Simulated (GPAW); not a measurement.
# HgS (F-43m) in GPAW: further runs

One crystal, HgS, is run at these levels: PBE, PBEsol+D3, mBEEF, C09-vdW, BP86; tasks: band structure, equation of state.

Everything below comes from runs of GPAW 26.7.0. Logs are shortened: lines on timing, memory, paths and dates and some standing lists are left out, and cuts for length are marked. The log counts tension as positive stress, the text compression.

**1. Starting point**

The structure is cubic, space group F-43m (No. 216). The conventional cell has a = 5.852 Å, b = 5.852 Å, c = 5.852 Å, α = 90.00°, β = 90.00°, γ = 90.00°. Around Hg (site symmetry -43m) lie 4 S at 2.53 Å. S (site symmetry -43m) has 4 Hg at 2.53 Å as nearest neighbours.

Measurements of this composition are mostly on another form, of space group No. 152.

**2. Band structure, PBE**

run.py reads:

```python
from ase.dft.bandgap import bandgap
from ase.io import write
from ase.spacegroup import crystal
from gpaw import GPAW

# Hg 4a
# S 4c
atoms = crystal(['Hg', 'S'],
                basis=[[0.0, 0.0, 0.0],
                       [0.25, 0.25, 0.25]],
                spacegroup=216, setting=1,  # F-43m
                cellpar=[5.8517, 5.8517, 5.8517, 90.0, 90.0, 90.0],
                primitive_cell=True)

calc = GPAW(mode='fd',
            h=0.16,
            xc='PBE',
            kpts={'size': (6, 6, 6), 'gamma': True},
            occupations={'name': 'fermi-dirac', 'width': 0.05},
            nbands=18,
            convergence={'density': 1e-05, 'energy': 1e-05},
            maxiter=150,
            txt='gpaw.txt')
atoms.calc = calc
energy = atoms.get_potential_energy()
forces = atoms.get_forces()
calc.write('gs.gpw')
write('result.traj', atoms)
print(f'Energy: {energy:.6f} eV')
print('Forces (eV/A):')
print(forces.round(4))
print('Fermi level:', round(calc.get_fermi_level(), 4), 'eV')
print(f'Gap: {bandgap(calc)[0]:.4f} eV, direct: {bandgap(calc, direct=True)[0]:.4f} eV')

path = atoms.cell.bandpath('GXWKGLUWLK,UX', npoints=100, eps=1e-4)
bs_calc = calc.fixed_density(kpts=path, symmetry='off', nbands=30,
                             convergence={'bands': 'CBM+6.0', 'eigenstates': 1e-6}, txt='bands.txt')
bs = bs_calc.band_structure()
bs.write('bs.json')
print(f'Gap on the path: {bandgap(bs_calc)[0]:.4f} eV')
```

Potentials or basis: GPAW PAW data sets (gpaw-data 1.2.1), fd.

The run is started by

```console
$ OMP_NUM_THREADS=1 python run.py
```

gpaw.txt:

```text
__  _  _
 | _ |_)|_||  |
 |__||  | ||/\| - 26.7.0

Input parameters:
  mode=FD(),
  convergence={'density': 1e-05, 'energy': 1e-05},
  h=0.16,
  kpts=MonkhorstPack(size=(6, 6, 6), gamma=True),
  maxiter=150,
  nbands=18,
  occupations=Occupations(name='fermi-dirac', width=0.05),
  xc=XC(name='PBE')

Diagonalizing LCAO Hamiltonian
Converting LCAO to fd mode

           S

       Hg

Atoms  # Å, Bohr magnetons
|   | symbol |        x |        y |        z |    initial magnetic moments |
|---|--------|----------|----------|----------|-----------------------------|
| 0 |     Hg | 0.000000 | 0.000000 | 0.000000 | ( 0.0000,  0.0000,  0.0000) |
| 1 |      S | 1.462925 | 1.462925 | 1.462925 | ( 0.0000,  0.0000,  0.0000) |

Unit cell  # Å
| periodic |        x |        y |        z |  lengths |    angles |
|----------|----------|----------|----------|----------|-----------|
|      yes | 0.000000 | 2.925850 | 2.925850 | 4.137777 | 60.000000 |
|      yes | 2.925850 | 0.000000 | 2.925850 | 4.137777 | 60.000000 |
|      yes | 2.925850 | 2.925850 | 0.000000 | 4.137777 | 60.000000 |

Number of symmetries: 24
Symmetry operations  # r_c * U_cc + t_c -> r_c
|    | kind |            matrix            |
|----|------|------------------------------|
|  0 |  E   |  1, 0, 0,  0, 1, 0,  0, 0, 1 |
|  1 |  σ   |  1, 0, 0,  0, 0, 1,  0, 1, 0 |
|  2 |  σ   |  1, 0,-1,  0, 1,-1,  0, 0,-1 |
|  3 |  C3  |  1, 0,-1,  0, 0,-1,  0, 1,-1 |
|  4 |  C3  |  1,-1, 0,  0,-1, 1,  0,-1, 0 |
|  5 |  σ   |  1,-1, 0,  0,-1, 0,  0,-1, 1 |
|  6 |  σ   |  0, 1, 0,  1, 0, 0,  0, 0, 1 |
|  7 |  C3  |  0, 1, 0,  0, 0, 1,  1, 0, 0 |
|  8 |  C2  |  0, 1,-1,  1, 0,-1,  0, 0,-1 |
|  9 |  S4  |  0, 1,-1,  0, 0,-1,  1, 0,-1 |
| 10 |  C3  |  0, 0, 1,  1, 0, 0,  0, 1, 0 |
| 11 |  σ   |  0, 0, 1,  0, 1, 0,  1, 0, 0 |
| 12 |  S4  |  0, 0,-1,  1, 0,-1,  0, 1,-1 |
| 13 |  C3  |  0, 0,-1,  0, 1,-1,  1, 0,-1 |
| 14 |  S4  |  0,-1, 1,  1,-1, 0,  0,-1, 0 |
| 15 |  C2  |  0,-1, 1,  0,-1, 0,  1,-1, 0 |
| 16 |  C3  |  0,-1, 0,  1,-1, 0,  0,-1, 1 |
| 17 |  S4  |  0,-1, 0,  0,-1, 1,  1,-1, 0 |
| 18 |  S4  | -1, 1, 0, -1, 0, 1, -1, 0, 0 |
| 19 |  C3  | -1, 1, 0, -1, 0, 0, -1, 0, 1 |
| 20 |  C3  | -1, 0, 1, -1, 1, 0, -1, 0, 0 |
| 21 |  S4  | -1, 0, 1, -1, 0, 0, -1, 1, 0 |
| 22 |  σ   | -1, 0, 0, -1, 1, 0, -1, 0, 1 |
| 23 |  C2  | -1, 0, 0, -1, 0, 1, -1, 1, 0 |

BZ-sampling:
  Number of BZ points: 216
  Number of IBZ points: 16

  Monkhorst-Pack size: [6, 6, 6]
  Monkhorst-Pack shift: [0.08333333333333333, 0.08333333333333333, 0.08333333333333333]

K-points  # in reciprocal-cell coordinates
|     |                                coordinates |     weight |
|-----|--------------------------------------------|------------|
|   0 | (  0.00000000,   0.00000000,   0.00000000) | 0.00462963 |
|   1 | (  0.16666667,   0.16666667,   0.00000000) | 0.02777778 |
|   2 | (  0.16666667,   0.16666667,   0.16666667) | 0.03703704 |
|   3 | (  0.33333333,   0.16666667,   0.16666667) | 0.05555556 |
|   4 | (  0.33333333,   0.33333333,  -0.33333333) | 0.05555556 |
|   5 | (  0.33333333,   0.33333333,   0.00000000) | 0.02777778 |
|   6 | (  0.33333333,   0.33333333,   0.16666667) | 0.11111111 |
|   7 | (  0.33333333,   0.33333333,   0.33333333) | 0.03703704 |
|   8 | (  0.50000000,   0.33333333,  -0.33333333) | 0.11111111 |
|   9 | (  0.50000000,   0.33333333,  -0.16666667) | 0.05555556 |
| ... |                                            |            |
|  15 | (  0.50000000,   0.50000000,   0.50000000) | 0.01851852 |

Uniform wave function grid shape: (np.int64(20), np.int64(20), np.int64(20))
Spin-components: 1 (collinear spins)
Bands:           18
Projectors:      11
Spin-degeneracy: 2
Datatype:        complex128

Parallelization:
  kpt:    1
  domain: 1
  band:   1

Density:
  Valence electrons: 24.0
  Components: 1
  Grid points: [20 20 20]
  Charge: 0.0  # |e|

Potential:
  Grid points: [20 20 20]

species:
  Hg:
    name:    Mercury
    Z:       80.0
    valence: 18
    core:    62
    charge:  0.0  # [|e|]
    compensation charges:
      type: gauss
      rc: 0.41  # [Å]
      lmax: 2
    cutoffs:
      filter: 2.17  # [Å]
      core: 2.06  # [Å]
    projectors
    | kind |    occ | energy [eV] | rcut [Å] |
    |------|--------|-------------|----------|
    |   6s |  2.000 |      -6.783 |    1.307 |
    |   5p |  6.000 |     -66.572 |    1.291 |
    |   6p |  0.000 |      -1.056 |    1.291 |
    |   5d | 10.000 |      -9.891 |    1.302 |
    |    s |        |      20.429 |    1.307 |
    |    d |        |      17.320 |    1.302 |

    Using partial waves for Hg as LCAO basis

  S:
    name:    Sulfur
    Z:       16.0
    valence: 6
    core:    10
    charge:  0.0  # [|e|]
    compensation charges:
      type: gauss
      rc: 0.24  # [Å]
      lmax: 2
    cutoffs:
      filter: 1.77  # [Å]
      core: 1.66  # [Å]
    projectors
    | kind |    occ | energy [eV] | rcut [Å] |
    |------|--------|-------------|----------|
    |   3s |  2.000 |     -17.254 |    0.974 |
    |   3p |  4.000 |      -7.008 |    0.979 |
    |    s |        |       9.957 |    0.974 |
    |    p |        |      20.203 |    0.979 |
    |    d |        |       0.000 |    0.900 |

    Using partial waves for S as LCAO basis

Reference energy: -544013.398625  # eV

eigensolver:
  PPCG
  Converge bands: occupied
  niter=2

density mixing:
  MSR1-Mixer
  Pratt-step length: 0.05
  Maximum mixing coefficient: 0.75
  Old densities: 10
  SVD Regularization: 0.005
  Good broyden scale: 1.0
  Trust region scale: 1.0
  Backstep threshold: 4.0
  History deletion threshold: 6.0
  Fourier metric: weight=20.0, sigma=0.015

occupation numbers:
  Fermi-Dirac:
    width: 0.0500  # eV

FastPoissonSolver using
    Stencil: 12*3+1=37 point O(h^6) finite-difference Laplacian
    FFT axes: [np.int64(0), np.int64(1), np.int64(2)]
    FST axes: []

xc functional:
  name: PBE with 2 nearest neighbor stencil
interpolation: tri-quintic # 5. degree polynomial

convergence criteria:
- Maximum integral of absolute [dens]ity change: 1e-05 electrons / valence electron
- Maximum [total energy] change in last 3 cyles: 1e-05 eV / valence electron
- Maximum integral of absolute [eigenst]ate change: 4e-08 eV^2 / valence electron
maximum number of iterations: 150

SCF iterations
|iter     | |      energy | eigst |  dens |
|---------|-|-------------|-------|-------|
|iter:   1| |   -5.564764 | +0.47 |       |
|iter:   2| |   -5.522381 | -0.88 | -1.30 |
|iter:   3| |   -5.270759 | -1.06 | -1.34 |
|iter:   4| |   -5.288462 | -2.03 | -1.91 |
|iter:   5| |   -5.296601 | -2.46 | -2.27 |
|iter:   6| |   -5.296853 | -3.67 | -3.33 |
|iter:   7| |   -5.296960 | -3.96 | -3.62 |
|iter:   8| |   -5.296966c| -5.11 | -4.39 |
|iter:   9| |   -5.296967c| -5.68 | -4.61 |
|iter:  10| |   -5.296967c| -6.63 | -5.29c|
|iter:  11| |   -5.296967c| -7.51c| -5.59c|

Converged in 11 steps
Energy contributions relative to reference atoms: (reference = -544013.398625)

Energy contributions:
  Kinetic:          34.218027
  Coulomb:         -28.670794
  Zero:             -2.009095
  External:          0.000000
  Xc:               -8.834598
  Entropy:          -0.001014
  Spinorbit:         0.000000
  ----------------------------
  Free energy:      -5.297474
  Extrapolated:     -5.296967

dipole moment: (-22.861245, -22.861245, -22.861245)  # |e|*Ang

Fermi level: 4.448
Eigenvalues  # (at kpt = [0.000, 0.000, 0.000])
| band index |      eig [eV] | occ [0-2] |
|------------|---------------|-----------|
|          0 |       -58.384 |     2.000 |
|        ... |               |           |
|          5 |        -2.791 |     2.000 |
|          6 |        -2.790 |     2.000 |
|          7 |        -1.909 |     2.000 |
|          8 |        -1.909 |     2.000 |
|          9 |         4.063 |     1.999 |
|         10 |         4.409 |     1.368 |
|         11 |         4.409 |     1.368 |
|         12 |         4.411 |     1.354 |
|         13 |        10.421 |     0.000 |
|         14 |        10.422 |     0.000 |
|         15 |        10.422 |     0.000 |
|         16 |        14.510 |     0.000 |
|         17 |        16.342 |     0.000 |

No gap
No difference between direct/indirect transitions

Forces  # eV/Ang
|        x |        y |       z |
|----------|----------|---------|
|  0.00000 | -0.00000 | 0.00000 |  # Hg   0
| -0.00000 | -0.00000 | 0.00000 |  # S    1

# Writing to gs.gpw (mode='')
```

It took 2.7 min on 1 thread of Arm Neoverse V2, shared host; peak memory 0.76 GiB.

Results:

```yaml
Free_energy: -5.2975 eV
Band_gap_along_the_path: none (metal or under the smearing width)
```

Levels at the corners of the path, in eV from the Fermi level:
```csv
point,band 10,band 11,band 12,band 13,band 14,band 15
Γ,-0.39,-0.04,-0.04,-0.04,5.97,5.97
X,-4.87,-2.38,-2.38,3.29,3.38,8.49
W,-5.14,-2.86,-2.38,3.90,5.26,6.72
K,-5.11,-2.92,-1.93,3.39,4.69,8.09
Γ,-0.39,-0.04,-0.04,-0.04,5.97,5.97
L,-5.51,-1.02,-1.02,1.66,6.71,6.71
U,-5.11,-2.92,-1.93,3.39,4.69,8.09
W,-5.14,-2.86,-2.38,3.90,5.26,6.72
L,-5.51,-1.02,-1.02,1.66,6.71,6.71
K,-5.11,-2.92,-1.93,3.39,4.69,8.09
U,-5.11,-2.92,-1.93,3.39,4.69,8.09
X,-4.87,-2.38,-2.38,3.29,3.38,8.49
```

Caveat: the real-space grid adds noise to forces; spin-orbit coupling is left out, which moves the levels of the heavy elements.

**3. Equation of state, PBEsol+D3**

run.py reads:

```python
from ase.calculators.mixing import SumCalculator
from ase.eos import EquationOfState
from ase.io import Trajectory, read
from ase.units import GPa
from dftd3.ase import DFTD3
from gpaw import GPAW, PW, setup_paths

setup_paths.insert(0, '.')

atoms = read('HgS.xyz')

traj = Trajectory('eos.traj', 'w')
volumes, energies = [], []
for x in [0.94, 0.96, 0.98, 1.0, 1.02, 1.04, 1.06]:
    a = atoms.copy()
    a.set_cell(atoms.cell * x**(1 / 3), scale_atoms=True)
    calc = GPAW(mode=PW(600),
                xc='PBEsol',
                kpts={'size': (6, 6, 6), 'gamma': True},
                occupations={'name': 'fermi-dirac', 'width': 0.05},
                nbands=18,
                convergence={'density': 1e-05, 'energy': 1e-05},
                maxiter=150,
                txt=f'eos-{x:.2f}.txt')
    a.calc = SumCalculator([calc, DFTD3(method='pbesol', damping='d3zero')])
    energies.append(a.get_potential_energy())
    volumes.append(a.get_volume())
    p = -a.get_stress()[:3].mean() / GPa
    calc.write(f'eos-{x:.2f}.gpw')
    traj.write(a)
    print(f'{x:.2f} {volumes[-1]:10.4f} A^3 {energies[-1]:14.6f} eV {p:9.3f} GPa', flush=True)

v0, e0, B = EquationOfState(volumes, energies, eos='birchmurnaghan').fit()
print(f'V0 = {v0:.4f} A^3, E0 = {e0:.6f} eV, B0 = {B / GPa:.2f} GPa')
```

HgS.xyz reads:

```xyz
2
Lattice="0.0000000000 2.9258500000 2.9258500000 2.9258500000 0.0000000000 2.9258500000 2.9258500000 2.9258500000 0.0000000000" Properties=species:S:1:pos:R:3 pbc="T T T"
Hg     0.0000000000      0.0000000000      0.0000000000
S      4.3887750000      4.3887750000      4.3887750000
```

Potentials or basis: PAW data sets generated in the run's folder for this functional, pw.

The run is started by

```console
$ gpaw-setup -f PBEsol Hg S
$ OMP_NUM_THREADS=1 python run.py
```

Run time: 62 s. Hardware: 1 thread of Arm Neoverse V2, shared host; peak memory 0.23 GiB.

The run converged. Its results:

```yaml
Equilibrium_volume: 24.75 Å³/atom
Bulk_modulus: 67 GPa
Pressure_derivative_of_the_bulk_modulus: 5.2
```

Energy against volume, from the lowest point:
```csv
volume (Å³/atom),energy (meV/atom)
23.544,13.13
24.045,4.06
24.546,0.00
25.047,0.39
25.548,4.69
26.049,12.48
26.550,23.29
```

Spin-orbit coupling is left out, which matters for the levels of Hg.

**4. Equation of state, mBEEF**

run.py reads:

```python
from ase import Atoms
from ase.eos import EquationOfState
from ase.io import Trajectory
from ase.units import GPa
from gpaw import GPAW, PW

atoms = Atoms(['Hg', 'S'],
              cell=[[0.0, 2.92585, 2.92585],
                    [2.92585, 0.0, 2.92585],
                    [2.92585, 2.92585, 0.0]],
              scaled_positions=[[0.0, 0.0, 0.0],
                                [0.75, 0.75, 0.75]],
              pbc=True)

traj = Trajectory('eos.traj', 'w')
volumes, energies = [], []
for x in [0.94, 0.96, 0.98, 1.0, 1.02, 1.04, 1.06]:
    a = atoms.copy()
    a.set_cell(atoms.cell * x**(1 / 3), scale_atoms=True)
    calc = GPAW(mode=PW(600),
                xc='mBEEF',
                kpts={'size': (6, 6, 6), 'gamma': True},
                occupations={'name': 'fermi-dirac', 'width': 0.05},
                nbands=18,
                convergence={'density': 1e-05, 'energy': 1e-05},
                maxiter=150,
                txt=f'eos-{x:.2f}.txt')
    a.calc = calc
    energies.append(a.get_potential_energy(force_consistent=True))
    volumes.append(a.get_volume())
    p = -a.get_stress()[:3].mean() / GPa
    calc.write(f'eos-{x:.2f}.gpw')
    traj.write(a)
    print(f'{x:.2f} {volumes[-1]:10.4f} A^3 {energies[-1]:14.6f} eV {p:9.3f} GPa', flush=True)

v0, e0, B = EquationOfState(volumes, energies, eos='birchmurnaghan').fit()
print(f'V0 = {v0:.4f} A^3, E0 = {e0:.6f} eV, B0 = {B / GPa:.2f} GPa')
```

Potentials or basis: GPAW PAW data sets (gpaw-data 1.2.1), pw.

The run is started by

```console
$ OMP_NUM_THREADS=1 python run.py
```

What it wrote:

```text
__  _  _
 | _ |_)|_||  |
 |__||  | ||/\| - 26.7.0

Input parameters:
  mode=PW(ecut=600.0),
  convergence={'density': 1e-05, 'energy': 1e-05},
  kpts=MonkhorstPack(size=(6, 6, 6), gamma=True),
  maxiter=150,
  nbands=18,
  occupations=Occupations(name='fermi-dirac', width=0.05),
  xc=XC(name='mBEEF')

Diagonalizing LCAO Hamiltonian
Converting LCAO to pw mode

                    S

       Hg

Atoms  # Å, Bohr magnetons
|   | symbol |        x |        y |        z |    initial magnetic moments |
|---|--------|----------|----------|----------|-----------------------------|
| 0 |     Hg | 0.000000 | 0.000000 | 0.000000 | ( 0.0000,  0.0000,  0.0000) |
| 1 |      S | 4.299183 | 4.299183 | 4.299183 | ( 0.0000,  0.0000,  0.0000) |

Unit cell  # Å
| periodic |        x |        y |        z |  lengths |    angles |
|----------|----------|----------|----------|----------|-----------|
|      yes | 0.000000 | 2.866122 | 2.866122 | 4.053309 | 60.000000 |
|      yes | 2.866122 | 0.000000 | 2.866122 | 4.053309 | 60.000000 |
|      yes | 2.866122 | 2.866122 | 0.000000 | 4.053309 | 60.000000 |

Number of symmetries: 24
Symmetry operations  # r_c * U_cc + t_c -> r_c
|    | kind |            matrix            |
|----|------|------------------------------|
|  0 |  E   |  1, 0, 0,  0, 1, 0,  0, 0, 1 |
|  1 |  σ   |  1, 0, 0,  0, 0, 1,  0, 1, 0 |
|  2 |  σ   |  1, 0,-1,  0, 1,-1,  0, 0,-1 |
|  3 |  C3  |  1, 0,-1,  0, 0,-1,  0, 1,-1 |
|  4 |  C3  |  1,-1, 0,  0,-1, 1,  0,-1, 0 |
|  5 |  σ   |  1,-1, 0,  0,-1, 0,  0,-1, 1 |
|  6 |  σ   |  0, 1, 0,  1, 0, 0,  0, 0, 1 |
|  7 |  C3  |  0, 1, 0,  0, 0, 1,  1, 0, 0 |
[... 151 lines left out ...]
|iter:   1| | -351.435475 | +0.02 |       |
|iter:   2| | -337.498134 | -0.82 | -1.29 |
|iter:   3| | -337.350818 | -1.83 | -1.29 |
|iter:   4| | -337.383312 | -2.08 | -1.60 |
|iter:   5| | -337.360905 | -2.67 | -1.72 |
|iter:   6| | -337.356350 | -3.18 | -2.13 |
|iter:   7| | -337.356449 | -4.58 | -2.85 |
|iter:   8| | -337.356510c| -5.01 | -3.24 |
|iter:   9| | -337.356493c| -6.40 | -3.58 |
|iter:  10| | -337.356492c| -7.46c| -4.26 |
|iter:  11| | -337.356492c| -8.31c| -4.49 |
|iter:  12| | -337.356492c| -8.67c| -4.94 |
|iter:  13| | -337.356492c| -9.03c| -5.98c|

Converged in 13 steps
Energy contributions relative to reference atoms: (reference = -544013.398625)

Energy contributions:
  Kinetic:          77.841649
  Coulomb:         -68.219104
  Zero:             -2.240548
  External:          0.000000
  Xc:             -344.738105
  Entropy:          -0.000768
  Spinorbit:         0.000000
  ----------------------------
  Free energy:    -337.356876
  Extrapolated:   -337.356492

dipole moment: (-16.632285, -16.632285, -16.632285)  # |e|*Ang

Fermi level: 4.742
Eigenvalues  # (at kpt = [0.000, 0.000, 0.000])
| band index |      eig [eV] | occ [0-2] |
|------------|---------------|-----------|
|          0 |       -59.433 |     2.000 |
|        ... |               |           |
|          4 |        -3.171 |     2.000 |
|          5 |        -3.171 |     2.000 |
|          6 |        -3.171 |     2.000 |
|          7 |        -2.090 |     2.000 |
|          8 |        -2.090 |     2.000 |
|          9 |         4.633 |     1.795 |
|         10 |         4.633 |     1.795 |
|         11 |         4.633 |     1.795 |
|         12 |         4.781 |     0.625 |
|         13 |        10.988 |     0.000 |
|         14 |        10.988 |     0.000 |
|         15 |        10.988 |     0.000 |
|         16 |        15.891 |     0.000 |
|         17 |        16.835 |     0.000 |

Gap: 0.148 eV
Transition (v -> c):
  (s=0, k=0, n=11, [0.00, 0.00, 0.00]) -> (s=0, k=0, n=12, [0.00, 0.00, 0.00])
No difference between direct/indirect transitions

Stress tensor  # eV/Ang^3
|         x |         y |         z |
|-----------|-----------|-----------|
| -0.051318 | -0.000000 | -0.000000 |
| -0.000000 | -0.051318 |  0.000000 |
| -0.000000 |  0.000000 | -0.051318 |

# Writing to eos-0.94.gpw (mode='')
```

eos-0.96.txt:

```text
SCF iterations
|iter     | |      energy | eigst |  dens |
|---------|-|-------------|-------|-------|
|iter:   1| | -351.480830 | -0.00 |       |
|iter:   2| | -337.540572 | -0.83 | -1.28 |
|iter:   3| | -337.402253 | -1.76 | -1.28 |
|iter:   4| | -337.437342 | -2.14 | -1.61 |
|iter:   5| | -337.405074 | -2.55 | -1.70 |
|iter:   6| | -337.402316 | -3.44 | -2.25 |
[... 43 lines left out ...]

Gap: 0.121 eV
Transition (v -> c):
  (s=0, k=0, n=11, [0.00, 0.00, 0.00]) -> (s=0, k=0, n=12, [0.00, 0.00, 0.00])
No difference between direct/indirect transitions

Stress tensor  # eV/Ang^3
|         x |         y |         z |
|-----------|-----------|-----------|
| -0.039823 | -0.000000 | -0.000000 |
| -0.000000 | -0.039823 |  0.000000 |
| -0.000000 |  0.000000 | -0.039823 |

# Writing to eos-0.96.gpw (mode='')
```

It took 3.4 min on 1 thread of Arm Neoverse V2, shared host; peak memory 0.76 GiB.

Results:

```
Equilibrium volume : 26.45 Å³/atom (rough: see the caveat)
Bulk modulus       : 54 GPa (rough)
```

Energy against volume, from the lowest point:
```tsv
volume (Å³/atom)	energy (meV/atom)
23.544	66.95
24.045	43.96
24.546	26.41
25.047	13.73
25.548	5.41
26.049	0.98
26.550	0.00
```

Caveat: the minimum lies near or beyond the end of the volumes run; the PAW data sets were made with another functional, which shifts forces and pressure a little.

(Part 1 of 2 ends here.)
